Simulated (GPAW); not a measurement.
# CdTe (F-43m) in GPAW: a series of runs, part 2 of 2

GPAW 26.7.0. The steps go on from the part before.

### Step 5. Band structure, revTPSS, spin-orbit coupling, no magnetisation

Input file run.py:

```python
import numpy as np
from ase.dft.bandgap import bandgap
from ase.io import read, write
from ase.units import GPa
from gpaw import GPAW, PW
from gpaw.spinorbit import soc_eigenstates

atoms = read('CdTe.xyz')

calc = GPAW(mode=PW(600),
            xc='MGGA_X_REVTPSS+MGGA_C_REVTPSS',
            kpts={'size': (6, 6, 6), 'gamma': True},
            occupations={'name': 'fermi-dirac', 'width': 0.05},
            nbands=18,
            convergence={'density': 1e-05, 'energy': 1e-05},
            eigensolver='davidson',
            maxiter=150,
            txt='gpaw.txt')
atoms.calc = calc
energy = atoms.get_potential_energy()
forces = atoms.get_forces()
stress = atoms.get_stress()
calc.write('gs.gpw')
write('result.traj', atoms)
print(f'Energy: {energy:.6f} eV')
print('Forces (eV/A):')
print(forces.round(4))
print('Stress (GPa):', (stress / GPa).round(3))
print('Fermi level:', round(calc.get_fermi_level(), 4), 'eV')
print(f'Gap: {bandgap(calc)[0]:.4f} eV, direct: {bandgap(calc, direct=True)[0]:.4f} eV')

path = atoms.cell.bandpath('GXWKGLUWLK,UX', npoints=80, eps=1e-4)
bs_calc = calc.fixed_density(kpts=path, symmetry='off', nbands=31,
                             convergence={'bands': 'CBM+6.0', 'eigenstates': 1e-6}, txt='bands.txt')
bs = bs_calc.band_structure()
bs.write('bs.json')
print(f'Gap on the path: {bandgap(bs_calc)[0]:.4f} eV')

soc = soc_eigenstates(bs_calc, theta=0, phi=0, ignore_xc_potential=True)
np.savetxt('soc_bands.dat', soc.eigenvalues(), fmt='%.4f')
mesh = soc_eigenstates('gs.gpw', theta=0, phi=0, ignore_xc_potential=True)
np.savetxt('soc_mesh.dat', mesh.eigenvalues(), fmt='%.4f')
print('Fermi level with spin-orbit coupling:', round(mesh.fermi_level, 4), 'eV')
```

Input file CdTe.xyz:

```xyz
2
Lattice="0.0000000000 3.2050000000 3.2050000000 3.2050000000 0.0000000000 3.2050000000 3.2050000000 3.2050000000 0.0000000000" Properties=species:S:1:pos:R:3 pbc="T T T"
Te     4.8075000000      4.8075000000      4.8075000000
Cd     0.0000000000      0.0000000000      0.0000000000
```

Potentials or basis: GPAW PAW data sets (gpaw-data 1.2.1), pw.

Started as:

```sh
$ OMP_NUM_THREADS=1 python run.py
```

gpaw.txt:

```text
__  _  _
 | _ |_)|_||  |
 |__||  | ||/\| - 26.7.0

Input parameters:
  mode=PW(ecut=600.0),
  convergence={'density': 1e-05, 'energy': 1e-05},
  eigensolver=Davidson(niter=2),
  kpts=MonkhorstPack(size=(6, 6, 6), gamma=True),
  maxiter=150,
  nbands=18,
  occupations=Occupations(name='fermi-dirac', width=0.05),
  xc=XC(name='MGGA_X_REVTPSS+MGGA_C_REVTPSS')

Diagonalizing LCAO Hamiltonian
Converting LCAO to pw mode

                      Te

       Cd

Atoms  # Å, Bohr magnetons
|   | symbol |        x |        y |        z |    initial magnetic moments |
|---|--------|----------|----------|----------|-----------------------------|
| 0 |     Te | 4.807500 | 4.807500 | 4.807500 | ( 0.0000,  0.0000,  0.0000) |
| 1 |     Cd | 0.000000 | 0.000000 | 0.000000 | ( 0.0000,  0.0000,  0.0000) |

Unit cell  # Å
| periodic |        x |        y |        z |  lengths |    angles |
|----------|----------|----------|----------|----------|-----------|
|      yes | 0.000000 | 3.205000 | 3.205000 | 4.532554 | 60.000000 |
|      yes | 3.205000 | 0.000000 | 3.205000 | 4.532554 | 60.000000 |
|      yes | 3.205000 | 3.205000 | 0.000000 | 4.532554 | 60.000000 |

Number of symmetries: 24
Symmetry operations  # r_c * U_cc + t_c -> r_c
|    | kind |            matrix            |
|----|------|------------------------------|
|  0 |  E   |  1, 0, 0,  0, 1, 0,  0, 0, 1 |
|  1 |  σ   |  1, 0, 0,  0, 0, 1,  0, 1, 0 |
|  2 |  σ   |  1, 0,-1,  0, 1,-1,  0, 0,-1 |
|  3 |  C3  |  1, 0,-1,  0, 0,-1,  0, 1,-1 |
|  4 |  C3  |  1,-1, 0,  0,-1, 1,  0,-1, 0 |
|  5 |  σ   |  1,-1, 0,  0,-1, 0,  0,-1, 1 |
|  6 |  σ   |  0, 1, 0,  1, 0, 0,  0, 0, 1 |
|  7 |  C3  |  0, 1, 0,  0, 0, 1,  1, 0, 0 |
|  8 |  C2  |  0, 1,-1,  1, 0,-1,  0, 0,-1 |
|  9 |  S4  |  0, 1,-1,  0, 0,-1,  1, 0,-1 |
| 10 |  C3  |  0, 0, 1,  1, 0, 0,  0, 1, 0 |
| 11 |  σ   |  0, 0, 1,  0, 1, 0,  1, 0, 0 |
| 12 |  S4  |  0, 0,-1,  1, 0,-1,  0, 1,-1 |
| 13 |  C3  |  0, 0,-1,  0, 1,-1,  1, 0,-1 |
| 14 |  S4  |  0,-1, 1,  1,-1, 0,  0,-1, 0 |
| 15 |  C2  |  0,-1, 1,  0,-1, 0,  1,-1, 0 |
| 16 |  C3  |  0,-1, 0,  1,-1, 0,  0,-1, 1 |
| 17 |  S4  |  0,-1, 0,  0,-1, 1,  1,-1, 0 |
| 18 |  S4  | -1, 1, 0, -1, 0, 1, -1, 0, 0 |
| 19 |  C3  | -1, 1, 0, -1, 0, 0, -1, 0, 1 |
| 20 |  C3  | -1, 0, 1, -1, 1, 0, -1, 0, 0 |
| 21 |  S4  | -1, 0, 1, -1, 0, 0, -1, 1, 0 |
| 22 |  σ   | -1, 0, 0, -1, 1, 0, -1, 0, 1 |
| 23 |  C2  | -1, 0, 0, -1, 0, 1, -1, 1, 0 |

BZ-sampling:
  Number of BZ points: 216
  Number of IBZ points: 16

  Monkhorst-Pack size: [6, 6, 6]
[... 77 lines left out ...]
      filter: 2.12  # [Å]
      core: 2.62  # [Å]
    projectors
    | kind |    occ | energy [eV] | rcut [Å] |
    |------|--------|-------------|----------|
    |   5s |  2.000 |      -5.655 |    1.191 |
    |   5p |  0.000 |      -1.186 |    1.228 |
    |   4d | 10.000 |     -11.739 |    1.164 |
    |    s |        |      21.556 |    1.191 |
    |    p |        |      26.026 |    1.228 |
    |    d |        |      15.473 |    1.164 |

    Using partial waves for Cd as LCAO basis

Reference energy: -336963.801770  # eV

eigensolver:
  Davidson
  Converge bands: occupied
  niter=2

density mixing:
  MSR1-Mixer
  Pratt-step length: 0.05
  Maximum mixing coefficient: 0.75
  Old densities: 10
  SVD Regularization: 0.005
  Good broyden scale: 1.0
  Trust region scale: 1.0
  Backstep threshold: 4.0
  History deletion threshold: 6.0
  Fourier metric: weight=20.0, sigma=0.015

occupation numbers:
  Fermi-Dirac:
    width: 0.0500  # eV

poisson solver:
  ecut: 4800.0  # eV

xc functional:
  name: MGGA_X_REVTPSS+MGGA_C_REVTPSS with 2 nearest neighbor stencil

convergence criteria:
[... 6 lines left out ...]
|iter     | |      energy | eigst |  dens |
|---------|-|-------------|-------|-------|
|iter:   1| |   96.076830 | +1.37 |       |
|iter:   2| |   38.167800 | +0.45 | -0.85 |
|iter:   3| |   37.668498 | -1.26 | -1.25 |
|iter:   4| |   37.909218 | -1.78 | -1.25 |
|iter:   5| |   37.855980 | -2.24 | -1.54 |
|iter:   6| |   37.868314 | -3.76 | -1.59 |
|iter:   7| |   37.890748 | -3.07 | -1.68 |
|iter:   8| |   37.895491 | -3.38 | -1.98 |
|iter:   9| |   37.895321 | -4.92 | -2.36 |
|iter:  10| |   37.895310 | -5.45 | -2.42 |
|iter:  11| |   37.895423c| -5.98 | -2.50 |
|iter:  12| |   37.895920 | -4.44 | -2.54 |
|iter:  13| |   37.895818 | -5.35 | -2.91 |
|iter:  14| |   37.895800c| -6.22 | -3.52 |
|iter:  15| |   37.895796c| -6.76 | -3.94 |
|iter:  16| |   37.895795c| -7.92c| -4.65 |
|iter:  17| |   37.895795c| -8.42c| -5.08c|

Converged in 17 steps
Energy contributions relative to reference atoms: (reference = -336963.801770)

Energy contributions:
  Kinetic:          16.250050
  Coulomb:         -14.582254
  Zero:              0.357763
  External:          0.000000
  Xc:               35.870236
  Entropy:          -0.000000
  Spinorbit:         0.000000
  ----------------------------
  Free energy:      37.895795
  Extrapolated:     37.895795

dipole moment: (-16.484243, -16.484243, -16.484243)  # |e|*Ang

Fermi level: 4.557
Eigenvalues  # (at kpt = [0.000, 0.000, 0.000])
| band index |      eig [eV] | occ [0-2] |
|------------|---------------|-----------|
|          0 |        -7.454 |     2.000 |
|          1 |        -4.359 |     2.000 |
|          2 |        -4.359 |     2.000 |
|          3 |        -4.359 |     2.000 |
|          4 |        -4.073 |     2.000 |
|          5 |        -4.073 |     2.000 |
[... 10 lines left out ...]
|         16 |        14.211 |     0.000 |
|         17 |        14.211 |     0.000 |

Gap: 1.069 eV
Transition (v -> c):
  (s=0, k=0, n=8, [0.00, 0.00, 0.00]) -> (s=0, k=0, n=9, [0.00, 0.00, 0.00])
No difference between direct/indirect transitions

Forces  # eV/Ang
|       x |       y |       z |
|---------|---------|---------|
| 0.00000 | 0.00000 | 0.00000 |  # Te   0
| 0.00000 | 0.00000 | 0.00000 |  # Cd   1

Stress tensor  # eV/Ang^3
|         x |         y |         z |
|-----------|-----------|-----------|
| -0.014613 |  0.000000 | -0.000000 |
|  0.000000 | -0.014613 |  0.000000 |
| -0.000000 |  0.000000 | -0.014613 |

# Writing to gs.gpw (mode='')
```

What came out:

```yaml
Free_energy: 37.8958 eV
Pressure: 2.3 GPa
Band_gap_on_the_k_mesh: 0.76 eV, direct
Band_gap_along_the_path: 0.76 eV, direct
```

Levels at the corners of the path, in eV from the valence-band top:
```tsv
point	band 15	band 16	band 17	band 18	band 19	band 20	band 21	band 22
Γ	0.00	0.00	0.00	0.00	0.76	0.76	4.13	4.13
X	-2.53	-2.53	-2.16	-2.16	2.26	2.26	2.44	2.44
W	-3.15	-2.66	-2.65	-2.63	3.94	4.39	4.39	4.48
K	-3.28	-2.96	-1.99	-1.95	2.62	2.65	4.24	4.44
Γ	0.00	0.00	0.00	0.00	0.76	0.76	4.13	4.13
L	-1.44	-1.44	-0.87	-0.87	1.68	1.68	4.89	4.89
U	-3.28	-2.96	-1.99	-1.95	2.62	2.65	4.24	4.44
W	-3.15	-2.66	-2.65	-2.63	3.94	4.39	4.39	4.48
L	-1.44	-1.44	-0.87	-0.87	1.68	1.68	4.89	4.89
K	-3.28	-2.96	-1.99	-1.95	2.62	2.65	4.24	4.44
U	-3.28	-2.96	-1.99	-1.95	2.62	2.65	4.24	4.44
X	-2.53	-2.53	-2.16	-2.16	2.26	2.26	2.44	2.44
```

Caveat: spin-orbit coupling was added after a scalar SCF, so levels and gaps hold it while energy, forces, pressure and moments don't; this program's spin-orbit splittings come out too wide for heavy elements; the PAW data sets were made with another functional, which shifts forces and pressure a little.

### Step 6. Equation of state, revTPSS

Input file run.py:

```python
import spglib
from ase import Atoms
from ase.eos import EquationOfState
from ase.io import Trajectory, read
from ase.units import GPa
from gpaw import GPAW, PW

atoms = read('CdTe.cif')
cell, positions, numbers = spglib.find_primitive(
    (atoms.cell[:], atoms.get_scaled_positions(), atoms.numbers), symprec=1e-4)
atoms = Atoms(numbers, cell=cell, scaled_positions=positions, pbc=True)

traj = Trajectory('eos.traj', 'w')
volumes, energies = [], []
for x in [0.94, 0.96, 0.98, 1.0, 1.02, 1.04, 1.06]:
    a = atoms.copy()
    a.set_cell(atoms.cell * x**(1 / 3), scale_atoms=True)
    calc = GPAW(mode=PW(600),
                xc='MGGA_X_REVTPSS+MGGA_C_REVTPSS',
                kpts={'size': (6, 6, 6), 'gamma': True},
                occupations={'name': 'fermi-dirac', 'width': 0.05},
                nbands=18,
                convergence={'density': 1e-05, 'energy': 1e-05},
                eigensolver='davidson',
                maxiter=150,
                txt=f'eos-{x:.2f}.txt')
    a.calc = calc
    energies.append(a.get_potential_energy(force_consistent=True))
    volumes.append(a.get_volume())
    p = -a.get_stress()[:3].mean() / GPa
    calc.write(f'eos-{x:.2f}.gpw')
    traj.write(a)
    print(f'{x:.2f} {volumes[-1]:10.4f} A^3 {energies[-1]:14.6f} eV {p:9.3f} GPa', flush=True)

v0, e0, B = EquationOfState(volumes, energies, eos='birchmurnaghan').fit()
print(f'V0 = {v0:.4f} A^3, E0 = {e0:.6f} eV, B0 = {B / GPa:.2f} GPa')
```

Input file CdTe.cif:

```cif
data_CdTe
_cell_length_a 6.41000000
_cell_length_b 6.41000000
_cell_length_c 6.41000000
_cell_angle_alpha 90.00000000
_cell_angle_beta 90.00000000
_cell_angle_gamma 90.00000000
_space_group_name_H-M_alt 'F-43m'
_space_group_name_Hall 'F -4 2 3'
_space_group_IT_number 216
loop_
_space_group_symop_operation_xyz
'x,y,z'
'y,-x,-z'
'-x,-y,z'
'-y,x,-z'
'x,-y,-z'
'y,x,z'
'-x,y,-z'
'-y,-x,z'
'z,x,y'
'-z,y,-x'
'z,-x,-y'
'-z,-y,x'
'-z,x,-y'
'z,y,x'
'-z,-x,y'
'z,-y,-x'
'y,z,x'
'-x,-z,y'
'-y,z,-x'
'x,-z,-y'
'-y,-z,x'
'x,z,y'
'y,-z,-x'
'-x,z,-y'
'x,y+1/2,z+1/2'
'y,-x+1/2,-z+1/2'
'-x,-y+1/2,z+1/2'
'-y,x+1/2,-z+1/2'
'x,-y+1/2,-z+1/2'
'y,x+1/2,z+1/2'
'-x,y+1/2,-z+1/2'
'-y,-x+1/2,z+1/2'
'z,x+1/2,y+1/2'
'-z,y+1/2,-x+1/2'
'z,-x+1/2,-y+1/2'
'-z,-y+1/2,x+1/2'
'-z,x+1/2,-y+1/2'
'z,y+1/2,x+1/2'
'-z,-x+1/2,y+1/2'
'z,-y+1/2,-x+1/2'
'y,z+1/2,x+1/2'
'-x,-z+1/2,y+1/2'
'-y,z+1/2,-x+1/2'
'x,-z+1/2,-y+1/2'
'-y,-z+1/2,x+1/2'
'x,z+1/2,y+1/2'
'y,-z+1/2,-x+1/2'
'-x,z+1/2,-y+1/2'
'x+1/2,y,z+1/2'
'y+1/2,-x,-z+1/2'
'-x+1/2,-y,z+1/2'
'-y+1/2,x,-z+1/2'
'x+1/2,-y,-z+1/2'
'y+1/2,x,z+1/2'
'-x+1/2,y,-z+1/2'
'-y+1/2,-x,z+1/2'
'z+1/2,x,y+1/2'
'-z+1/2,y,-x+1/2'
'z+1/2,-x,-y+1/2'
'-z+1/2,-y,x+1/2'
'-z+1/2,x,-y+1/2'
'z+1/2,y,x+1/2'
'-z+1/2,-x,y+1/2'
'z+1/2,-y,-x+1/2'
'y+1/2,z,x+1/2'
'-x+1/2,-z,y+1/2'
'-y+1/2,z,-x+1/2'
'x+1/2,-z,-y+1/2'
'-y+1/2,-z,x+1/2'
'x+1/2,z,y+1/2'
'y+1/2,-z,-x+1/2'
'-x+1/2,z,-y+1/2'
'x+1/2,y+1/2,z'
'y+1/2,-x+1/2,-z'
'-x+1/2,-y+1/2,z'
'-y+1/2,x+1/2,-z'
'x+1/2,-y+1/2,-z'
'y+1/2,x+1/2,z'
'-x+1/2,y+1/2,-z'
'-y+1/2,-x+1/2,z'
'z+1/2,x+1/2,y'
'-z+1/2,y+1/2,-x'
'z+1/2,-x+1/2,-y'
'-z+1/2,-y+1/2,x'
'-z+1/2,x+1/2,-y'
'z+1/2,y+1/2,x'
'-z+1/2,-x+1/2,y'
'z+1/2,-y+1/2,-x'
'y+1/2,z+1/2,x'
'-x+1/2,-z+1/2,y'
'-y+1/2,z+1/2,-x'
'x+1/2,-z+1/2,-y'
'-y+1/2,-z+1/2,x'
'x+1/2,z+1/2,y'
'y+1/2,-z+1/2,-x'
'-x+1/2,z+1/2,-y'
loop_
_atom_site_label
_atom_site_type_symbol
_atom_site_symmetry_multiplicity
_atom_site_Wyckoff_symbol
_atom_site_fract_x
_atom_site_fract_y
_atom_site_fract_z
_atom_site_occupancy
Te1 Te 4 c 0.2500000000 0.2500000000 0.2500000000 1
Cd1 Cd 4 a 0.0000000000 0.0000000000 0.0000000000 1
```

Potentials or basis: GPAW PAW data sets (gpaw-data 1.2.1), pw.

Started as:

```sh
$ OMP_NUM_THREADS=1 python run.py
```

The log of the run:

```text
__  _  _
 | _ |_)|_||  |
 |__||  | ||/\| - 26.7.0

Input parameters:
  mode=PW(ecut=600.0),
  convergence={'density': 1e-05, 'energy': 1e-05},
  eigensolver=Davidson(niter=2),
  kpts=MonkhorstPack(size=(6, 6, 6), gamma=True),
  maxiter=150,
  nbands=18,
  occupations=Occupations(name='fermi-dirac', width=0.05),
  xc=XC(name='MGGA_X_REVTPSS+MGGA_C_REVTPSS')

Diagonalizing LCAO Hamiltonian
Converting LCAO to pw mode

            Te

       Cd

Atoms  # Å, Bohr magnetons
|   | symbol |        x |        y |        z |    initial magnetic moments |
|---|--------|----------|----------|----------|-----------------------------|
| 0 |     Te | 1.569787 | 1.569787 | 1.569787 | ( 0.0000,  0.0000,  0.0000) |
| 1 |     Cd | 0.000000 | 0.000000 | 0.000000 | ( 0.0000,  0.0000,  0.0000) |

Unit cell  # Å
| periodic |        x |        y |        z |  lengths |    angles |
|----------|----------|----------|----------|----------|-----------|
|      yes | 0.000000 | 3.139573 | 3.139573 | 4.440027 | 60.000000 |
[... 180 lines left out ...]
|iter:  15| |   37.994962c| -6.95 | -4.07 |
|iter:  16| |   37.994962c| -8.13c| -4.85 |
|iter:  17| |   37.994962c| -8.67c| -5.24c|

Converged in 17 steps
Energy contributions relative to reference atoms: (reference = -336963.801770)

Energy contributions:
  Kinetic:          21.432988
  Coulomb:         -18.786747
  Zero:              0.349777
  External:          0.000000
  Xc:               34.998943
  Entropy:          -0.000000
  Spinorbit:         0.000000
  ----------------------------
  Free energy:      37.994962
  Extrapolated:     37.994962

dipole moment: (-25.526099, -25.526099, -25.526099)  # |e|*Ang

Fermi level: 5.348
Eigenvalues  # (at kpt = [0.000, 0.000, 0.000])
| band index |      eig [eV] | occ [0-2] |
|------------|---------------|-----------|
|          0 |        -7.154 |     2.000 |
|          1 |        -3.920 |     2.000 |
|          2 |        -3.920 |     2.000 |
|          3 |        -3.920 |     2.000 |
|          4 |        -3.583 |     2.000 |
|          5 |        -3.583 |     2.000 |
[... 10 lines left out ...]
|         16 |        14.882 |     0.000 |
|         17 |        14.882 |     0.000 |

Gap: 1.241 eV
Transition (v -> c):
  (s=0, k=0, n=8, [0.00, 0.00, 0.00]) -> (s=0, k=0, n=9, [0.00, 0.00, 0.00])
No difference between direct/indirect transitions

Stress tensor  # eV/Ang^3
|         x |         y |         z |
|-----------|-----------|-----------|
| -0.036692 | -0.000000 | -0.000000 |
| -0.000000 | -0.036692 |  0.000000 |
| -0.000000 |  0.000000 | -0.036692 |

# Writing to eos-0.94.gpw (mode='')
```

stdout:

```text
0.94    61.8931 A^3      37.994962 eV     5.879 GPa
0.96    63.2099 A^3      37.952047 eV     4.565 GPa
0.98    64.5268 A^3      37.919353 eV     3.392 GPa
1.00    65.8437 A^3      37.895795 eV     2.341 GPa
1.02    67.1606 A^3      37.880410 eV     1.402 GPa
1.04    68.4774 A^3      37.872333 eV     0.560 GPa
1.06    69.7943 A^3      37.870801 eV    -0.193 GPa
V0 = 69.4603 A^3, E0 = 37.870609 eV, B0 = 38.63 GPa
```

eos-0.96.txt:

```text
SCF iterations
|iter     | |      energy | eigst |  dens |
|---------|-|-------------|-------|-------|
|iter:   1| |   96.974716 | +1.39 |       |
|iter:   2| |   38.212266 | +0.42 | -0.87 |
|iter:   3| |   37.726833 | -1.32 | -1.25 |
|iter:   4| |   37.964132 | -1.74 | -1.26 |
|iter:   5| |   37.909781 | -2.29 | -1.55 |
|iter:   6| |   37.925548 | -3.64 | -1.60 |
[... 51 lines left out ...]

Gap: 1.183 eV
Transition (v -> c):
  (s=0, k=0, n=8, [0.00, 0.00, 0.00]) -> (s=0, k=0, n=9, [0.00, 0.00, 0.00])
No difference between direct/indirect transitions

Stress tensor  # eV/Ang^3
|         x |         y |         z |
|-----------|-----------|-----------|
| -0.028495 |  0.000000 |  0.000000 |
|  0.000000 | -0.028495 |  0.000000 |
|  0.000000 |  0.000000 | -0.028495 |

# Writing to eos-0.96.gpw (mode='')
```

Results:

```yaml
Equilibrium_volume: "34.73 Å³/atom (rough: see the caveat)"
Bulk_modulus: 39 GPa (rough)
```

Energy against volume, from the lowest point:
| volume (Å³/atom) | energy (meV/atom) |
| --- | --- |
| 30.947 | 62.08 |
| 31.605 | 40.62 |
| 32.263 | 24.28 |
| 32.922 | 12.50 |
| 33.580 | 4.80 |
| 34.239 | 0.77 |
| 34.897 | 0.00 |

Caveat: the minimum lies near or beyond the end of the volumes run; the PAW data sets were made with another functional, which shifts forces and pressure a little. The run has no spin-orbit coupling, so splittings on Te are missing.

### Step 7. The runs side by side

```csv
task,level,potentials or basis,spin,eigensolver,band path,band points,spin axis theta (degrees),spin axis phi (degrees),V0 of scaled cells (Å³/atom),B0 (GPa)
equation of state,PBE,"GPAW PAW data sets (gpaw-data 1.2.1), pw",off,-,-,-,-,-,-,-
equation of state,PBEsol+D3,"PAW data sets generated in the run's folder for this functional, pw",off,-,-,-,-,-,32.83,46
equation of state,AM05+D4,"PAW data sets generated in the run's folder for this functional, pw",off,-,-,-,-,-,33.49,42
band structure,revTPSS,"GPAW PAW data sets (gpaw-data 1.2.1), pw","SOC, no magnetisation",davidson,"GXWKGLUWLK,UX",80,0,0,-,-
equation of state,revTPSS,"GPAW PAW data sets (gpaw-data 1.2.1), pw",off,davidson,-,-,-,-,-,-
```

Alike in all rows: cell as given; k mesh 6 × 6 × 6; cutoff (eV) 600; smearing fermi-dirac 0.05 eV.

Caveats: the minimum lies near or beyond the end of the volumes run (some runs); the PAW data sets were made with another functional, which shifts forces and pressure a little (some runs); spin-orbit coupling was added after a scalar SCF, so levels and gaps hold it while energy, forces, pressure and moments don't (some runs); this program's spin-orbit splittings come out too wide for heavy elements (some runs).

Total energies depend on the potentials used, so only differences within one code and one set of settings carry meaning.

### Step 8. Comparison with measurements

Step 3. Against the measured bulk modulus of CdTe, 42 GPa (powder; quoted in “Multiscale insight into the Cd1-xZnxTe vibrational-mechanical properties -- High-pressure experiments and ab initio calculations”, 2023, arxiv:2306.14539), the calculated 46 GPa is off by +9.7 %. The fit is for a static lattice scaled at fixed shape and fixed fractional positions.

Step 4. Against the measured bulk modulus of CdTe, 42 GPa (powder; quoted in “Multiscale insight into the Cd1-xZnxTe vibrational-mechanical properties -- High-pressure experiments and ab initio calculations”, 2023, arxiv:2306.14539), the calculated 42 GPa is off by +0.5 %. The fit is for a static lattice scaled at fixed shape and fixed fractional positions.

Step 5. Against the measured gap of CdTe, 1.607 eV (0 K; a printed reference work, data compilation), the calculated 0.76 eV is off by -0.85 eV. The value is that of revTPSS, without temperature or zero-point motion.
